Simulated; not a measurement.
NaFeO2:

```
Fe Na O
1.0
     1.50900    0.87122    5.33705
    -1.50900    0.87122    5.33705
     0.00000   -1.74245    5.33705
Fe Na O
1 1 2
Direct
  0.50000 0.50000 0.50000
  0.00000 0.00000 0.00000
  0.23486 0.23486 0.23486
  0.76514 0.76514 0.76514
```

The cell is a database's computed one.

Program: an electronic-structure code. Alike in all runs: potentials or basis built-in PAW; spin collinear, ferromagnetic start; cell as given; k mesh 10 × 10 × 10.

Q: Order these runs on this cell by their pressure, lowest first.
A. level BLYP; cutoff (eV) 420; smearing fermi-dirac 0.05 eV; points for each segment of the path 14
B. level RPBE; cutoff (eV) 420; smearing gaussian 0.05 eV
C. level r2SCAN; cutoff (eV) 500; smearing fermi-dirac 0.05 eV; points for each segment of the path 14

A: A (-9.4 GPa), C (0.3 GPa), B (10.6 GPa).

Caveats: a cell with one magnetic atom can't hold antiferromagnetic order, which such compounds often take; the PAW data sets come from PBE, with cores solved anew for the run's functional, which leaves a small shift of forces and pressure; the magnetic or orbital state may not be the lowest (some runs).

Runs at the PBE level aren't shown here.

Timing: 3 timed runs behind this (inputs of 4 atoms) took 6 to 42 s of wall time each, on 2 threads of various AMD EPYC and Intel Xeon processors. The hosts were shared with other jobs. The program was a development build.
